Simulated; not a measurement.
# NiS: further runs on the relaxed cell

One table from this session's results is given with a row withheld; the runs are named, their logs left out.

Program: an electronic-structure code. Level of theory: DFT PBEsol, scalar-relativistic, plane waves, PAW. These are calculated values, not measurements.

1 further run of the same task is left out (set aside as unsound or not needed).

## The system as given

It takes space group R3m (No. 160, trigonal). The conventional cell has a = 9.409 Å, b = 9.409 Å, c = 3.094 Å, α = 90.00°, β = 90.00°, γ = 120.00°. Ni (site symmetry m) is surrounded by 5 S at 2.21 to 2.32 Å and 2 Ni at 2.49 Å. S (site symmetry m) has 5 Ni at 2.21 to 2.32 Å in its first shell of neighbours.

As a file:

```
Ni S
1.0
     4.70454    2.71617    1.03121
    -4.70454    2.71617    1.03121
     0.00000   -5.43233    1.03121
Ni S
3 3
Direct
  0.00343 0.26797 0.00343
  0.00343 0.00343 0.26797
  0.26797 0.00343 0.00343
  0.72517 0.38804 0.72517
  0.72517 0.72517 0.38804
  0.38804 0.72517 0.72517
```

It is the result of an earlier relaxation at this level (volume 13.18 Å³/atom; gap on the mesh: none (metal)).

The first run:

Contents of input.yaml:

```yaml
crystal:
  lattice:
    - [4.7045377076, 2.7161661119, 1.0312075956]
    - [-4.7045377076, 2.7161661119, 1.0312075956]
    - [0.0, -5.4323322238, 1.0312075957]
  atoms:
    - { symbol: Ni, position: [0.0034260697, 0.2679708452, 0.0034260697] }
    - { symbol: Ni, position: [0.0034260697, 0.0034260697, 0.2679708452] }
    - { symbol: Ni, position: [0.2679708452, 0.0034260697, 0.0034260697] }
    - { symbol: S, position: [0.7251692319, 0.3880385515, 0.7251692319] }
    - { symbol: S, position: [0.7251692319, 0.7251692319, 0.3880385515] }
    - { symbol: S, position: [0.3880385515, 0.7251692319, 0.7251692319] }
basis:
  ecutwfc: 420
kpoints:
  mp_grid: { grid: [12, 12, 12] }
  band_path:
    path:
      - [[0.0, 0.0, 0.0], [0.5, 0.0, 0.0], [0.5, -0.5, 0.5], [0.19068973, -0.80931027, 0.19068973]]
      - [[0.19068973, 0.19068973, 0.19068973], [0.0, 0.0, 0.0], [0.5, -0.5, 0.0]]
    npoints: 14
hamiltonian:
  xc: pbesol
scf:
  occupations: { method: gaussian, width: 0.1 }
  n_extra_bands: 15
output:
  forces: true
  stress: true
  eigenvalues: true
  populations: true
  dos: { projected: true, de: 0.02, nscf_kmesh: { grid: [18, 18, 18] } }
  bader: true
  write_density: true
  write_potential: true
  elf: true
  volumetric_format: npy
```

Started as:

```bash
dft run input.yaml --threads 2 --pin off --max-ram 5120MiB --backend cpu --events-out ev --progress --plain --runs-dir out
```

Steps of the session up to this table: Static run: bands, density of states and charges; The cell scaled to 0.97 of its volume; Volume × 1.03; The cell scaled to 0.94 of its volume; The cell scaled to 1.06 of its volume.

One of the session's tables, all rows but one given; the rest of the session is left out.

It belongs to the step «Equation of state». 

| volume (Å³/atom) | energy above the lowest point (meV/atom) | pressure (GPa) |
| --- | --- | --- |
| 12.386 | 24.4 | 10.56 |
| 12.782 | 5.7 | 4.82 |
| 13.177 | 0.0 | 0.01 |
| 13.572 | ? | ? |
| 13.968 | 19.2 | -7.29 |

**Question.** Estimate the row for volume (Å³/atom) = 13.572.

Worked estimate for «energy above the lowest point (meV/atom)». A straight line through the neighbours (13.177, 0.0) and (13.968, 19.2) gives 0.0 + (19.2 − 0.0) × (13.572 − 13.177) / (13.968 − 13.177) = 9.6; a parabola fitted to 3 rows on both sides gives 4.5.

As computed: energy above the lowest point (meV/atom): 5.1; pressure (GPa): -3.98. In «energy above the lowest point (meV/atom)» the line misses by +4.5 and the parabola by -0.6.

Limits of these values: Spin polarisation is off in the runs that give these values; a magnetic solution could lie lower.

Wall time of the runs with 6 atoms in the input, where recorded: PBEsol fixed-volume relaxation (4 runs), 60 to 67 s each; PBEsol single point, 91 s; PBEsol cell relaxation, 1.9 min. They ran on 2 threads of Intel Xeon 6975P-C (Granite Rapids). This isn't a like-for-like benchmark. The hosts were shared with other jobs. The program was a development build.
